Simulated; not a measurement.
## MnSe: equation of state with LDA

Crystal: MnSe.

```
Se Mn
1.0
     0.00000    2.91000    2.91000
     2.91000    0.00000    2.91000
     2.91000    2.91000    0.00000
Se Mn
1 1
Direct
  0.75000 0.75000 0.75000
  0.00000 0.00000 0.00000
```

| Item | Value |
| --- | --- |
| Program | unnamed code |
| Task | equation of state |
| Functional | LDA |
| Potentials or basis | built-in PAW |
| Cutoff | 420 eV |
| Density cutoff | 1680 eV |
| k mesh | 7 × 7 × 7 |
| Occupations | fermi-dirac, width 0.05 eV |
| Spin | collinear spin, ferromagnetic start |
| Starting moments | [0.0, 4.0] μB |

The equilibrium volume is 22.34 Å³/atom (rough: see the caveat). The bulk modulus is 30 GPa (rough).

Energy against volume, from the lowest point:
```tsv
volume (Å³/atom)	energy (meV/atom)
23.164	0.00
23.656	4.65
24.149	11.47
24.642	20.40
25.135	31.53
25.628	44.93
26.121	60.14
```

All runs of the series together: 24 s on 2 threads of AMD EPYC 7R43 64-Core Processor (Zen 3) (shared host).

Caveat: the fit is doubtful: noisy points or a state that changes with volume; the minimum lies near or beyond the end of the volumes run.
